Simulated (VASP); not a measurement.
Runs of VASP 6.6.1 on GaAs. Symmetry: P6_3mc, No. 186, hexagonal system. The conventional cell has a = 3.994 Å, b = 3.994 Å, c = 6.586 Å, α = 90.00°, β = 90.00°, γ = 120.00°. As (site symmetry 3m) is surrounded by 4 Ga at 2.45 to 2.46 Å. Ga (site symmetry 3m) has 4 As at 2.45 to 2.46 Å as nearest neighbours. Measurements of this composition are mostly on another form, of space group No. 216.

| level | gap on the mesh (eV) | pressure (GPa) | relaxed volume (Å³/atom) |
| --- | --- | --- | --- |
| vdW-DF-cx | 0.36 | 0.0 | 22.89 |
| optB88-vdW | none | 0.0 | 23.67 |
| vdW-DF2 | none | 0.0 | 26.03 |
| BEEF-vdW | none | 0.0 | (a) |
| optPBE-vdW | none | 0.0 | (b) |

Alike in all rows: task relaxation of cell and atoms; potentials or basis VASP PAW PBE potentials, release 64 (As, Ga_d); no spin polarisation; cell relaxed; k mesh 8 × 8 × 4; cutoff (eV) 600; smearing fermi-dirac 0.05 eV.

Question: Fill in the values left out.

Answer: (a) 24.17; (b) 24.08.

Caveats: the PAW data sets were made with another functional, which shifts forces and pressure a little; this crystal is a semiconductor, whose small gap the functional closes, so the metal is an error of the method (some runs).

A k mesh can miss the band edges, and the runs leave out spin-orbit coupling on As, Ga.

A gap of «none» marks a metal or a gap under the smearing width.

Wall times with 4 atoms in the input: optPBE-vdW cell relaxation, 4.8 min; vdW-DF-cx cell relaxation, 5.5 min; BEEF-vdW cell relaxation, 6.4 min; vdW-DF2 cell relaxation, 7.2 min; optB88-vdW cell relaxation, 7.7 min. They ran on one MPI rank of Intel Xeon Platinum 8559C (Emerald Rapids). The times give a sense of scale, and aren't a controlled comparison. The hosts were shared with other jobs, which can slow a run.
